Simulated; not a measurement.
CaZn₂P₂: quadrupole couplings from first principles

```
Ca Zn P
1.0
     4.01543    0.00000    0.00000
    -2.00772    3.47747    0.00000
     0.00000    0.00000    6.81288
Ca Zn P
1 2 2
Direct
  0.00000 0.00000 0.00000
  0.33333 0.66667 0.63328
  0.66667 0.33333 0.36672
  0.66667 0.33333 0.73625
  0.33333 0.66667 0.26375
```

Atoms are numbered in the order listed.

Conventional cell: a = 4.015 Å, b = 4.015 Å, c = 6.813 Å, α = 90.00°, β = 90.00°, γ = 120.00°. Around Ca (atom 1) lie 6 P at 2.93 Å. Zn (atom 2) has 4 P at 2.42 to 2.52 Å as nearest neighbours. Around P (atom 4) lie 4 Zn at 2.42 to 2.52 Å.

Structure from Materials Project entry mp-9569 (possibly hypothetical), not relaxed further.

Methods: DFT, PBEsol, all-electron PAW with datasets made for the crystal, scalar-relativistic; DFT, PBEsol, PAW with the program's default frozen-core files, scalar-relativistic.

For the crystal-made all-electron datasets (AE datasets): a Γ-centred 7×7×4 k mesh, Fermi–Dirac smearing of 0.01 eV, cutoff 240 eV (chosen by the program for this cell), no spin polarisation. PAW takes a cutoff of 420 eV at this cell (files made with PBE, cores remade for this functional). The runs share mesh, smearing and spin set-up.

Vzz is the principal value of largest size of the traceless field-gradient tensor, in 10²¹ V/m², and η = (Vxx − Vyy)/Vzz with |Vzz| ≥ |Vyy| ≥ |Vxx|.

| site | site symmetry | Vzz (η), AE datasets | Vzz (η), PAW |
| --- | --- | --- | --- |
| Ca1 | -3m. | 0 (under 0.004) | 0.00 (η = 0.00) |
| Zn2 | 3m. | 1.45 (η = 0.00) | 1.46 (η = 0.00) |
| P4 | 3m. | -0.56 (η = 0.00) | -0.55 (η = 0.00) |

The Cartesian tensor at Zn2 from AE datasets, in 10²¹ V/m²:

```
-0.73  0.00  0.00
 0.00 -0.73  0.00
 0.00  0.00  1.45
```

Taking Q(Zn-67) = 0.15 b, what quadrupole coupling constant follows at Zn2 from AE datasets?

Cq = eQVzz/h = 24.180 MHz × 0.15 × (1.45) = 5.26 MHz.

Run times: of two timed runs behind this (inputs of 5 atoms), the shorter needed 18 s of wall time and the longer 36 s, on 2 threads (processor not recorded). Launch command: `dft run input.yaml --threads 2 --pin off --max-ram 6144MiB --backend cpu --events-out ev --progress --plain --runs-dir out`. The program was a development build.
